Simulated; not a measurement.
The calculation used DFT PBE, scalar-relativistic, plane waves, PAW. All cells share a 420 eV cutoff and Γ-centred k meshes spaced at most about 0.3 Å⁻¹ (2π included). No spin polarisation.

These are static total energies at zero pressure.

Two forms of KMgF3 were relaxed alike.

1.

```cif
data_structure
_symmetry_space_group_name_H-M 'Pm-3m'
_symmetry_Int_Tables_number 221
_cell_length_a 4.0539
_cell_length_b 4.0539
_cell_length_c 4.0539
_cell_angle_alpha 90.000
_cell_angle_beta 90.000
_cell_angle_gamma 90.000
_cell_volume 66.62
loop_
_atom_site_label
_atom_site_type_symbol
_atom_site_symmetry_multiplicity
_atom_site_Wyckoff_symbol
_atom_site_fract_x
_atom_site_fract_y
_atom_site_fract_z
_atom_site_occupancy
K1 K 1 b 0.50000 0.50000 0.50000 1
Mg1 Mg 1 a 0.00000 0.00000 0.00000 1
F1 F 3 d 0.00000 0.50000 0.00000 1
```

2.

```cif
data_structure
_symmetry_space_group_name_H-M 'Cmcm'
_symmetry_Int_Tables_number 63
_cell_length_a 3.1458
_cell_length_b 11.2532
_cell_length_c 7.7538
_cell_angle_alpha 90.000
_cell_angle_beta 90.000
_cell_angle_gamma 90.000
_cell_volume 274.49
loop_
_atom_site_label
_atom_site_type_symbol
_atom_site_symmetry_multiplicity
_atom_site_Wyckoff_symbol
_atom_site_fract_x
_atom_site_fract_y
_atom_site_fract_z
_atom_site_occupancy
K1 K 4 c 0.50000 0.24379 0.75000 1
Mg1 Mg 4 a 0.00000 0.00000 0.50000 1
F1 F 4 c 0.00000 0.04867 0.75000 1
F2 F 8 f 0.50000 0.11558 0.04179 1
```

**Question.** Which would you expect to be lower, and how large is the difference?

**Answer.** Cell 1 is lower, by 69 meV/atom. Cell 1 has the cubic perovskite type, space group Pm-3m (No. 221), 13.3 Å³/atom and a gap of 6.96 eV on its mesh; cell 2 has space group Cmcm (No. 63), 13.7 Å³/atom and a gap of 6.55 eV. Counting F atoms around K and Mg (those within 1.25 times the shortest such distance or 1.15 times the sum of covalent radii, 1.27 where that leaves under three), cell 1 has K 12, Mg 6 and cell 2 has K 8, Mg 6. In cell 1, K is surrounded by 12 F at 2.87 Å and 8 Mg at 3.51 Å; around Mg lie 6 F at 2.03 Å and 8 K at 3.51 Å; around F lie 2 Mg at 2.03 Å, 4 K at 2.87 Å and 8 F at 2.87 Å. In cell 2, K has 8 F at 2.68–2.75 Å, 2 K at 3.15 Å, 1 F at 3.43 Å, 2 Mg at 3.47 Å and 4 Mg at 3.71 Å; around Mg lie 6 F at 2.01–2.07 Å, 2 Mg at 3.15 Å, 2 K at 3.47 Å and 4 K at 3.71 Å; F on a site of symmetry m2m is surrounded by 2 Mg at 2.01 Å and 2 K at 2.70 Å; 1 more site not described. Origin: cell 1, reached from a cell as deposited in COD, among other starts; cell 2, invented. Checks on cell 1: no imaginary mode on a 2×2×2 q mesh.

Kohn–Sham gaps at this level usually fall short of measured ones. Cells relaxed within their symmetry can be saddle points.
